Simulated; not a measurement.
## Ti: the effect of functional

The system is Ti.

```
CELL_PARAMETERS angstrom
4.47414 0.00000 0.00000
-2.23707 3.87472 0.00000
0.00000 0.00000 2.76855
ATOMIC_POSITIONS crystal
Ti 0.66667 0.33333 0.50000
Ti 0.33333 0.66667 0.50000
Ti 0.00000 0.00000 0.00000
```

This isn't the form of Ti at room conditions, which is hcp.

The cell isn't the ideal one: volume scaled by 0.94.

Alike in all runs:

```yaml
Program: an electronic-structure code
Task: single point
Potentials_or_basis: all-electron LAPW, scalar-relativistic
Basis_error_allowed: 0.002 eV/atom
k_mesh: 7 × 7 × 9
Occupations: fermi-dirac, width 0.05 eV
Spin: no spin polarisation
```

```csv
functional,cutoff,pressure (GPa)
LDA,252 eV (chosen from the basis error),-1.2
PBEsol,252 eV (chosen from the basis error),?
r2SCAN,253 eV (chosen from the basis error),8.1
```

Q: What does the run with functional PBEsol give?

A: Pressure 3.7 GPa.

Wall times with 3 atoms in the input: LDA single point, 8.4 s; PBEsol single point, 8.6 s; r2SCAN single point, 13 s. They ran on 2 threads of AMD EPYC 7R43 (Zen 3). This isn't a like-for-like benchmark. The hosts were shared, and the program was a development build.
